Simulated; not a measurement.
# What a change of settings does to a run on NbIr

Structure from Materials Project entry mp-1359 (possibly hypothetical), not relaxed further.

First run: DFT, PBEsol, all-electron LAPW, scalar-relativistic.

Command: `dft run input.yaml --threads 1 --pin off --max-ram 2048MiB --backend cpu --events-out ev --progress --plain --runs-dir out` The run took 2.6 min on 1 thread of Arm Neoverse V1, on a shared host.

```yaml
crystal:
  lattice:
    - [2.878226032, 0.0, 0.0]
    - [0.0, 2.878226032, 0.0]
    - [0.0, 0.0, 3.87415123]
  atoms:
    - { symbol: Nb, position: [0.5, 0.5, 0.5] }
    - { symbol: Ir, position: [0.0, 0.0, 0.0] }
kpoints:
  mp_grid: { grid: [14, 14, 11] }
  band_path:
    path:
      - [0.0, 0.0, 0.0]
      - [0.0, 0.5, 0.0]
      - [0.5, 0.5, 0.0]
      - [0.0, 0.0, 0.0]
      - [0.0, 0.0, 0.5]
      - [0.0, 0.5, 0.5]
      - [0.5, 0.5, 0.5]
      - [0.0, 0.0, 0.5]
      - [0.0, 0.5, 0.0]
    npoints: 14
scf:
  occupations: { method: fermi_dirac, width: 0.05 }
hamiltonian:
  xc: pbesol
  pseudopotentials: { kind: all_electron, lapw: { basis_error: 0.00025 } }
output:
  forces: true
  stress: true
  eigenvalues: true
  populations: true
  dos: { projected: true, de: 0.2, e_range: [-14, 8] }
```

Result: converged; pressure -8.03 GPa; no gap on the k mesh; 12 SCF iterations.

No spin–orbit coupling, which matters for the heavy atoms here.

A second input differs as follows:

```diff
@@ -23,4 +23,5 @@
 scf:
   occupations: { method: fermi_dirac, width: 0.05 }
+  max_iter: 100
 hamiltonian:
   xc: pbesol
@@ -31,4 +32,5 @@
   eigenvalues: true
   populations: true
-  dos: { projected: true, de: 0.2, e_range: [-14, 8] }
+magnetization:
+  spin_polarized: many
```

What is wrong with it, and what does the program do?

The fault is a value of the wrong type. The run refused before any iteration. The log ends:
```
  --> <input>:35:19
   |
33 |   populations: true
34 | magnetization:
35 |   spin_polarized: many
   |                   ^ invalid boolean (strict mode expects true/false)
```
